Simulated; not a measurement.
ZnPt:

```
Pt Zn
1.0
     2.86400    0.00000    0.00000
     0.00000    2.86400    0.00000
     0.00000    0.00000    3.51000
Pt Zn
1 1
Direct
  0.00000 0.00000 0.00000
  0.50000 0.50000 0.50000
```

| Property | Result |
| --- | --- |
| Program | unnamed code |
| Task | relaxation of cell and atoms |
| Functional | PBEsol |
| Potentials or basis | built-in PAW |
| Cutoff | 420 eV (not typed: the program's choice for these potentials) |
| k mesh | 9 × 9 × 8 |
| Occupations | fermi-dirac, width 0.05 eV |
| Spin | no spin polarisation |

At the start: volume 14.40 Å³/atom.

Question: How do energy, volume and symmetry change on relaxing?

Answer: It ends after 6 steps and the volume is 13.95 Å³/atom (-3.1 %); space group P4/mmm (No. 123, to 0.05 Å).

Step by step:
| step | energy change (eV) | largest force (eV/Å) | volume (Å³) |
| --- | --- | --- | --- |
| 1 | 0.0000 | 0.0000 | 28.79 |
| 2 | -0.0122 | 0.0000 | 27.44 |
| 3 | -0.0175 | 0.0000 | 27.94 |
| 4 | -0.0176 | 0.0000 | 27.91 |
| 5 | -0.0176 | 0.0000 | 27.90 |
| 6 | -0.0170 | 0.0000 | 27.90 |

Final structure:
```xyz
2
Lattice="2.8441 0.0000 0.0000 0.0000 2.8441 0.0000 0.0000 0.0000 3.4497" Properties=species:S:1:pos:R:3 pbc="T T T"
Pt    0.0000    0.0000    0.0000
Zn    1.4221    1.4221    1.7248
```

Caveat: the plane-wave basis is chosen anew once the cell has moved, so the energies of steps on either side of that aren't comparable; the PAW data sets come from PBE, with cores solved anew for the run's functional, which leaves a small shift of forces and pressure.

Timing: the PBEsol cell relaxation behind this (2 atoms in its input) took 7.8 s on 2 threads of Arm Neoverse V1, with a peak memory of 0.34 GiB. Launch command: `dft run input.yaml --threads 2 --pin off --max-ram 5632MiB --backend cpu --events-out ev --progress --plain --runs-dir out`. The host was shared, so the time is rough. The program was a development build.
